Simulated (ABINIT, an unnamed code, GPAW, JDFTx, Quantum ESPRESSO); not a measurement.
**SiTe2: 5 runs at one level of theory**

```
Te Si
1.0
     3.80047    0.00000    0.00000
    -1.90024    3.29130    0.00000
     0.00000    0.00000    7.07909
Te Si
2 1
Cartesian
  1.9510 1.1342 1.6249
  -0.0483 2.1727 5.4675
  0.0032 0.0154 -0.0032
```

The cell comes from a database or a generator and needn't be the stable form of this composition.

Atoms were shifted at random by some hundredths of an Å from the given cell, which wasn't relaxed again for these runs.

Alike in all runs: task single point; functional PBEsol; k mesh 8 × 8 × 4; occupations fermi-dirac, width 0.05 eV; no spin polarisation; no spin-orbit coupling. A missing gap at this level doesn't show that the real crystal is a metal. Pressure is positive in compression and, in plane waves, holds the error of the finite cutoff.

```
                                        program and potentials  plane-wave cutoff (eV)                                      notes  band gap (eV)  pressure (GPa)  largest force (eV/Å)  energy over the undisturbed cell (meV/atom)
               unnamed, all-electron LAPW, scalar-relativistic                       -                                          -         no gap           -1.88                 0.198                                            -
                             Quantum ESPRESSO, GBRV 1.5 PBEsol                     612  5.33 valence electrons an atom on average         no gap           -1.77                 0.205                                         3.50
JDFTx, PseudoDojo-SR-PBEsol-0.4.1-standard with smoothed tails                    1088    12 valence electrons an atom on average         no gap           -1.75                 0.202                                         3.48
               ABINIT, PseudoDojo NC SR PBEsol v0.4.1 standard                    1088    12 valence electrons an atom on average         no gap           -1.75                 0.202                                            -
             GPAW, PAW data sets generated for this functional                     600  5.33 valence electrons an atom on average         no gap           -2.06                 0.201                                         3.84
```

Force on atom 2 (Te), eV/Å:

| program and potentials | x | y | z |
| --- | --- | --- | --- |
| unnamed code, all-electron LAPW, scalar-relativistic | 0.163 | 0.112 | 0.004 |
| Quantum ESPRESSO, GBRV 1.5 PBEsol | 0.168 | 0.115 | -0.024 |
| JDFTx, PseudoDojo-SR-PBEsol-0.4.1-standard with smoothed tails | 0.165 | 0.114 | -0.020 |
| ABINIT, PseudoDojo NC SR PBEsol v0.4.1 standard | 0.165 | 0.114 | -0.020 |
| GPAW, PAW data sets generated for this functional | 0.163 | 0.112 | 0.021 |

None finds a gap. The pressure spans -2.06 (GPAW, PAW data sets generated for this functional) to -1.75 GPa (ABINIT, PseudoDojo NC SR PBEsol v0.4.1 standard), with all-electron results at -1.88.

The functional is the same throughout but for its coding, so the spread measures potentials, basis and numerics; runs on potential files found faulty are left out.

Wall-clock times with 3 atoms in the input: PBEsol single point in the unnamed code, 47 s on 2 threads. The hosts were shared with other jobs. The unnamed code was a development build. The version of Quantum ESPRESSO was 7.5.
